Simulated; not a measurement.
## Sb: the effect of functional

Crystal: Sb.

```
Sb
1.0
     3.18364    0.00000    0.00000
     0.00000    4.43279    0.00000
    -0.03968    0.00000    4.49226
Sb
2
Direct
  0.01139 0.25000 0.24117
  0.98861 0.75000 0.75883
```

This isn't the form of Sb at room conditions, which is rhombohedral.

The cell isn't the ideal one: volume scaled by 1.06.

Alike in all runs:

* Program: an electronic-structure code
* Task: single point
* Potentials or basis: all-electron LAPW, scalar-relativistic
* Cutoff: 194 eV (chosen from the basis error)
* Basis error allowed: 0.001 eV/atom
* k mesh: 9 × 6 × 6
* Occupations: fermi-dirac, width 0.05 eV
* Spin: no spin polarisation

Question: One run gave: pressure -3.6 GPa; largest force 0.09 eV/Å. Which functional did it use?
A. LDA
B. r2SCAN
C. PBEsol

Answer: B.

```tsv
functional	pressure (GPa)	largest force (eV/Å)
LDA	-5.7	0.08
PBEsol	-4.8	0.06
r2SCAN	-3.6	0.09
```

Wall times with 2 atoms in the input: PBEsol single point, 30 s; LDA single point, 30 s; r2SCAN single point, 33 s. They ran on one thread of Intel Xeon at 2.7 GHz. This isn't a like-for-like benchmark. The hosts were shared, and the program was a development build.
